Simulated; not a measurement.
A plane-wave DFT run (scalar-relativistic PAW potentials unless the input names others): input and command.

```yaml
crystal:
  lattice:
    - [6.6826647575, 0.0, 0.0]
    - [-3.3413323787, 5.787357445, 0.0]
    - [0.0, 0.0, 3.6889748913]
  atoms:
    - { symbol: Zr, position: [0.5854694036, 0.0, 0.5] }
    - { symbol: Zr, position: [0.4145305964, 0.4145305964, 0.5] }
    - { symbol: Zr, position: [0.0, 0.5854694036, 0.5] }
    - { symbol: Si, position: [0.0, 0.0, 0.5] }
    - { symbol: Si, position: [0.3333333333, 0.6666666667, 0.0] }
    - { symbol: Si, position: [0.6666666667, 0.3333333333, 0.0] }
    - { symbol: Ru, position: [0.2433966787, 0.0, 0.0] }
    - { symbol: Ru, position: [0.7566033213, 0.7566033213, 0.0] }
    - { symbol: Ru, position: [0.0, 0.2433966787, 0.0] }
basis:
  ecutwfc: 500
kpoints:
  mp_grid: { grid: [6, 6, 10] }
hamiltonian:
  xc: r2scan
  hubbard: { sites: [{ species: Ru, l: d, u_eff: 40.0 }] }
scf:
  occupations: { method: gaussian, width: 0.1 }
  max_iter: 50
output:
  forces: true
  eigenvalues: true
  stress: true
relax:
  adjacent_minimum: "off"
  f_tol: 0.005
  max_steps: 80
  cell: { stress_tol: 0.05 }
```

```bash
dft run input.yaml --threads 2 --pin off --max-ram 5120MiB --backend cpu --events-out ev --progress --plain --runs-dir out
```

Abridged log:
```
The last accepted step is kept in <dir> (removed where the run ends without a failure and the disk answers)
Zr: projections on atomic orbitals take those of the free atom [Ar 3d10] 4s2 4p6 4d2 5s2, of charge +0.00 (hamiltonian.pseudopotentials.projection_atoms); the dataset's partial waves leave at most 4.4e-6 of an orbital's norm unspanned inside its sphere
Si: projections on atomic orbitals take those of the free atom [Ne] 3s2 3p2, of charge +0.00 (hamiltonian.pseudopotentials.projection_atoms); the dataset's partial waves leave at most 6.1e-8 of an orbital's norm unspanned inside its sphere
Ru: projections on atomic orbitals take those of the free atom [Ar 3d10] 4s2 4p6 4d7 5s1, of charge +0.00 (hamiltonian.pseudopotentials.projection_atoms); the dataset's partial waves leave at most 8.1e-6 of an orbital's norm unspanned inside its sphere
Pseudopotentials: kind: paw
Pseudopotential: Zr, paw, valence charge 12, recommended cutoff 500 eV (meta_gga)
Pseudopotential: Si, paw, valence charge 4, recommended cutoff 500 eV (meta_gga)
Pseudopotential: Ru, paw, valence charge 16, recommended cutoff 500 eV (meta_gga)
Functional definition: r2SCAN
Crystal: 9 atoms, lattice volume = 142.671 Å³
Basis set: ecut = 500 eV, 3589 PW (Γ), exchange–correlation on 200×200×108 points (64 copies of the dense FFT grid, shifted against one another)
Bands: 58, of which v1, the nominal top of the filled ones, is band 48 counted from 1 (47 counted from 0)
Symmetry: 12 space group operations
Space group: P-62m (ITA 189), of the structure as read, at distance tolerance 5.2e-5 Å
k-points: 42 of 360 (time reversal used)
Initial density: superposition of atomic densities (chi_scale 0.1, normalization cell, long waves of neutral atoms under a Hubbard term (reshape's long-wave potential 0.02 eV rms, cloud 3.21 Å wide))
Initial wavefunctions: pseudopotential atomic-orbital guess
Functional: x = r2scan, c = r2scan; τ floored in thin density (d = 2e-4 eV/Å³)
SCF iter   1: F=—  HF=-32084.229233 eV  |F-HF|=—  |Δ(HF+E_count)|=         —  Δρ=6.06e-2  dr2=1.19e1  dr2_τ=7.68e-1  ethr=3.10e-3  ⟨swp⟩=5.9  Hψ=8505  notcnv=0
SCF iter   2: F=—  HF=-32101.418517 eV  |F-HF|=—  |Δ(HF+E_count)|=    1.72e1  Δρ=6.94e-2  dr2=1.56e1  dr2_τ=1.01e-1  ethr=3.10e-3  ⟨swp⟩=2.4  Hψ=4162  notcnv=0  defer=87
SCF iter   3: F=—  HF=-32105.252432 eV  |F-HF|=—  |Δ(HF+E_count)|=    3.83e0  Δρ=3.39e-2  dr2=2.12e0  dr2_τ=4.85e-1  ethr=3.10e-3  ⟨swp⟩=3.1  Hψ=5483  notcnv=0  defer=80
SCF iter   4: F=—  HF=-32105.779976 eV  |F-HF|=—  |Δ(HF+E_count)|=   5.28e-1  Δρ=1.58e-2  dr2=8.10e-1  dr2_τ=1.80e-2  ethr=2.21e-3  ⟨swp⟩=3.0  Hψ=5108  notcnv=0  defer=80
SCF iter   5: F=—  HF=-32105.630530 eV  |F-HF|=—  |Δ(HF+E_count)|=   1.49e-1  Δρ=3.39e-3  dr2=3.64e-2  dr2_τ=6.47e-4  ethr=8.44e-4  ⟨swp⟩=2.0  Hψ=4130  notcnv=0  defer=80
SCF iter   6: F=—  HF=-32105.631139 eV  |F-HF|=—  |Δ(HF+E_count)|=   6.08e-4  Δρ=6.28e-4  dr2=7.25e-4  dr2_τ=2.74e-5  ethr=3.79e-5  ⟨swp⟩=2.0  Hψ=3397  notcnv=0  defer=80
SCF iter   7: F=—  HF=-32105.631635 eV  |F-HF|=—  |Δ(HF+E_count)|=   4.96e-4  Δρ=1.59e-4  dr2=3.07e-5  dr2_τ=4.00e-6  ethr=7.55e-7  ⟨swp⟩=2.0  Hψ=4416  notcnv=0  defer=80
   ...
Basis set: ecut = 500 eV, 3869 PW (Γ), exchange–correlation on 240×240×96 points (64 copies of the dense FFT grid, shifted against one another)
Initial wavefunctions: pseudopotential atomic-orbital guess (no wavefunctions were taken with the density)
SCF iter   1: F=—  HF=-32107.461326 eV  |F-HF|=—  |Δ(HF+E_count)|=         —  Δρ=8.82e-4  dr2=1.11e-4  dr2_τ=7.56e-4  ethr=1.46e-7  ⟨swp⟩=3.0  Hψ=15539  notcnv=0
SCF iter   2: F=—  HF=-32107.463046 eV  |F-HF|=—  |Δ(HF+E_count)|=   1.72e-3  Δρ=4.56e-4  dr2=2.87e-5  dr2_τ=9.76e-5  ethr=1.16e-7  ⟨swp⟩=2.0  Hψ=3445  notcnv=0
SCF iter   3: F=—  HF=-32107.463811 eV  |F-HF|=—  |Δ(HF+E_count)|=   7.65e-4  Δρ=2.80e-5  dr2=2.51e-7  dr2_τ=2.77e-7  ethr=2.99e-8  ⟨swp⟩=2.0  Hψ=4203  notcnv=0
SCF iter   4: F=—  HF=-32107.464070 eV  |F-HF|=—  |Δ(HF+E_count)|=   2.58e-4  Δρ=6.07e-6  dr2=2.92e-8  dr2_τ=5.14e-9  ethr=2.61e-10  ⟨swp⟩=2.0  Hψ=4454  notcnv=0
SCF iter   5: F=—  HF=-32107.464070 eV  |F-HF|=—  |Δ(HF+E_count)|=   5.55e-8  Δρ=1.16e-6  dr2=2.26e-9  dr2_τ=1.09e-10  ethr=3.04e-11  ⟨swp⟩=2.0  Hψ=4202  notcnv=0
SCF iter   6: F=—  HF=-32107.464070 eV  |F-HF|=—  |Δ(HF+E_count)|=   1.72e-9  Δρ=3.26e-7  dr2=1.72e-10  dr2_τ=2.33e-11  ethr=2.35e-12  ⟨swp⟩=2.3  Hψ=4427  notcnv=0
SCF iter   7: F=-32107.464070 eV  HF=-32107.464070 eV  |F-HF|=1.09e-11  |Δ(HF+E_count)|=  7.64e-11  Δρ=7.18e-8  dr2=7.08e-12  dr2_τ=1.13e-12  ethr=1.00e-12  ⟨swp⟩=4.0  Hψ=8253  notcnv=0
SCF 14 converged in 7 iterations: F = -32107.464070 eV  dr2 = 7.08e-12
SCF converged after 7 iterations
Free energy (F): -32107.464070 eV
Harris-Foulkes:  -32107.464070 eV  (|F-HF|=1.09e-11)
Internal energy: -32107.449751 eV  (E = F + TS)
E sigma→0 (E₀):  -32107.456910 eV
Entropy (-TS):   -0.014319 eV (-1.591 meV/atom)
Fermi energy:    12.835439 eV
--- Forces (eV/Å), atoms counted from 1 ---
  atom   1  Zr     0.00084267     0.00000000     0.00000000
  atom   2  Zr    -0.00042133    -0.00072977     0.00000000
  atom   3  Zr    -0.00042133     0.00072977     0.00000000
  atom   4  Si     0.00000000     0.00000000     0.00000000
  atom   5  Si     0.00000000     0.00000000     0.00000000
  atom   6  Si     0.00000000     0.00000000     0.00000000
  atom   7  Ru     0.00216243     0.00000000     0.00000000
  atom   8  Ru    -0.00108122    -0.00187272     0.00000000
  atom   9  Ru    -0.00108122     0.00187272     0.00000000
--- Stress (GPa, compression-positive) ---
        0.035622       0.000000       0.000000
        0.000000       0.035622       0.000000
        0.000000       0.000000      -0.049319
  P = ⅓ Tr σ = 0.0073 GPa (0.073 kbar)
Occupation matrices written to <dir>
--- Relaxed structure (13 steps of the walk, 12 accepted, 1 SCFs on fresh bases) ---
  F+E_penalty+E_count = -32107.46406964 eV   max|allowed force component| = 2.162e-3 eV/Å   (the final SCF, on the basis selected at the relaxed cell)
  cell:  # Å, volume = 153.6809 Å³
    - [7.48543632, 0.0, 0.0]
    - [-3.74271816, 6.48257801, 0.0]
    - [0.0, 0.0, 3.16705040]
  atoms:
    - { symbol: Zr, position: [0.58540652, 0.0, 0.50000000] }
    - { symbol: Zr, position: [0.41459347, 0.41459347, 0.50000000] }
    - { symbol: Zr, position: [0.0, 0.58540652, 0.50000000] }
    - { symbol: Si, position: [0.0, 0.0, 0.50000000] }
    - { symbol: Si, position: [0.33333333, 0.66666666, 0.0] }
    - { symbol: Si, position: [0.66666666, 0.33333333, 0.0] }
    - { symbol: Ru, position: [0.22841221, 0.0, 0.0] }
    - { symbol: Ru, position: [0.77158778, 0.77158778, 0.0] }
    - { symbol: Ru, position: [0.0, 0.22841221, 0.0] }
```

Problem. What should be changed?

Solution. The fault is an enormous or negative U (hamiltonian.hubbard: not typed → {"sites": [{"species": "Ru", "l": "d", "u_eff": 40.0}]}, the first being the value of the sound run). Setting it back cures it. The run converged all the same, with an energy at zero smearing 8.4 eV/atom above the reference's (the Hamiltonian itself differs), a relaxed volume of 17.08 Å³/atom, pressure 0.01 GPa, largest force 0.002 eV/Å, no gap on the mesh, so convergence alone doesn't show that an input is right. A reference run from the same start on usual settings converged, and the end of its own relaxation has a relaxed volume of 15.87 Å³/atom, pressure 0.02 GPa, largest force 0.001 eV/Å, no gap on the mesh.

The run took 5.7 min on 2 threads of Intel(R) Xeon(R) Platinum 8488C (Sapphire Rapids), on a shared host, peak memory 1.4 GiB.